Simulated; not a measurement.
The system is PIr2.

```
Ir P
1.0
     0.00000    2.76750    2.76750
     2.76750    0.00000    2.76750
     2.76750    2.76750    0.00000
Ir P
2 1
Direct
  0.75000 0.75000 0.75000
  0.25000 0.25000 0.25000
  0.00000 0.00000 0.00000
```

```yaml
Program: an electronic-structure code
Task: relaxation of cell and atoms
Functional: PBEsol
Dispersion: D3(BJ)
Potentials_or_basis: built-in PAW
Cutoff: "420 eV (not typed: the program's choice for these potentials)"
k_mesh: 8 × 8 × 8
Occupations: fermi-dirac, width 0.05 eV
Spin: no spin polarisation
```

At the start: volume 14.13 Å³/atom.

Task: Where does the relaxation end?

Result: It ends after 5 steps and the volume is 13.80 Å³/atom (-2.3 %); space group Fm-3m (No. 225, to 0.05 Å).

The path:
```csv
step,energy change (eV),largest force (eV/Å),volume (Å³)
1,0.0000,0.0000,42.39
2,-0.0197,0.0000,41.04
3,-0.0230,0.0000,41.43
4,-0.0231,0.0000,41.41
5,-0.0226,0.0000,41.41
```

Final structure:
```
Ir P
1.0
     0.00000    2.74591    2.74591
     2.74591    0.00000    2.74591
     2.74591    2.74591    0.00000
Ir P
2 1
Direct
  0.75000 0.75000 0.75000
  0.25000 0.25000 0.25000
  0.00000 0.00000 0.00000
```

Caveat: the plane-wave basis is chosen anew once the cell has moved, so the energies of steps on either side of that aren't comparable; pairwise dispersion overbinds metals, which lowers pressure and volume; the PAW data sets come from PBE, with cores solved anew for the run's functional, which leaves a small shift of forces and pressure.

Run time: the PBEsol+D3(BJ) cell relaxation behind this (3 atoms in its input) took 3.8 s of wall time on 2 threads of Intel Xeon Platinum 8375C (Ice Lake), with a peak memory of 0.41 GiB. The command was `dft run input.yaml --threads 2 --pin off --max-ram 5632MiB --backend cpu --events-out ev --progress --plain --runs-dir out`. The host was shared with other jobs. The program was a development build.
